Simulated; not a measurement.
Crystal: AsP.

```
As P
1.0
     1.84263    1.06384    3.32627
    -1.84263    1.06384    3.32627
     0.00000   -2.12769    3.32627
As P
1 1
Cartesian
  0.0000 0.0000 7.7089
  0.0000 0.0000 2.2700
```

The cell comes from a database or a generator and needn't be the stable form of this composition.

| Item | Value |
| --- | --- |
| Program | unnamed code |
| Task | relaxation of cell and atoms |
| Functional | r2SCAN |
| Potentials or basis | built-in PAW |
| Cutoff | 500 eV (not typed: the program's choice for these potentials) |
| k mesh | 9 × 9 × 9 |
| Occupations | fermi-dirac, width 0.05 eV |
| Spin | no spin polarisation |

At the start: volume 19.56 Å³/atom.

Problem. How do energy, volume and symmetry change on relaxing?

Solution. It ends after 8 steps and the volume is 19.83 Å³/atom (+1.3 %); space group R3m (No. 160, to 0.05 Å).

Step by step:
```
step  energy change (eV)  largest force (eV/Å)  volume (Å³)
   1              0.0000                0.2633        39.12
   2             -0.0111                0.1301        38.58
   3             -0.0130                0.0896        38.98
   4             -0.0138                0.0225        39.13
   5             -0.0141                0.0057        39.40
   6             -0.0142                0.0010        39.56
   7             -0.0142                0.0007        39.65
   8             -0.0143                0.0007        39.65
```

Final structure:
```
CELL_PARAMETERS angstrom
1.81327 1.04689 3.48121
-1.81327 1.04689 3.48121
0.00000 -2.09378 3.48121
ATOMIC_POSITIONS crystal
As 0.77570 0.77570 0.77570
P 0.22430 0.22430 0.22430
```

Caveat: the plane-wave basis is chosen anew once the cell has moved, so the energies of steps on either side of that aren't comparable; the PAW data sets come from PBE, with cores solved anew for the run's functional, which leaves a small shift of forces and pressure.

Cost: the r2SCAN cell relaxation behind this (2 atoms in its input) took 53 s on 2 threads of Arm Neoverse V1, with a peak memory of 0.51 GiB. Launch command: `dft run input.yaml --threads 2 --pin off --max-ram 5632MiB --backend cpu --events-out ev --progress --plain --runs-dir out`. The host was shared with other jobs. The program was a development build.
